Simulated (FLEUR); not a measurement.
**CsAu under changes of volume**

One of the cells (38.600 Å³/atom); the others are scaled copies at fixed shape and fractional positions:

```xyz
2
Lattice="4.2580 0.0000 0.0000 0.0000 4.2580 0.0000 0.0000 0.0000 4.2580" Properties=species:S:1:pos:R:3 pbc="T T T"
Au    0.0000    0.0000    0.0000
Cs    2.1290    2.1290    2.1290
```

```yaml
Program: FLEUR MaX-R8.1 (later development tree)
Functional: PBEsol
Potentials_or_basis: all-electron
Basis: FLAPW
Kmax: 4.1 1/bohr
k_mesh: 6 × 6 × 6
Occupations: fermi-dirac, width 0.05 eV
Spin: no spin polarisation
```

```csv
volume (Å³/atom),energy over the lowest point (meV/atom),gap on the mesh (eV)
36.284,0.00,0.81
37.056,1.11,0.84
37.828,3.54,0.87
38.600,?,?
39.372,11.67,0.93
40.144,17.11,0.95
40.916,23.30,0.98
```

Q: What does the run at 38.600 Å³/atom give?

A: Energy over the lowest point 7.10 meV/atom; gap on the mesh 0.90 eV.

Worked out: A Birch-Murnaghan fit of order 3 (a polynomial in V^(-2/3)) to the other rows has its minimum at 36.08 Å³/atom, just outside them, with B0 = V·E''(V) = 15.1 GPa and B' = 5.3. It gives 7.11 meV/atom at 38.600 Å³/atom, against the run's 7.10. A straight line through the other rows of the gap, of slope 1.41 eV per unit of ln V, gives 0.90 eV, against the run's 0.90.

Energies are extrapolated to zero smearing.

Caveats: spin-orbit coupling is left out, which moves the levels of the heavy elements.

A mesh can miss the band edges.

Time and hardware: 7 timed runs behind this (PBEsol equation of state; inputs of 2 atoms) took 1.8 to 2.4 min of wall time each (median 2 min), on one thread of AMD EPYC 7571. Launch command: `inpgen -f crystal.txt -profile fastHighL; fleur_MPI`. The hosts were shared with other jobs, which can slow a run.
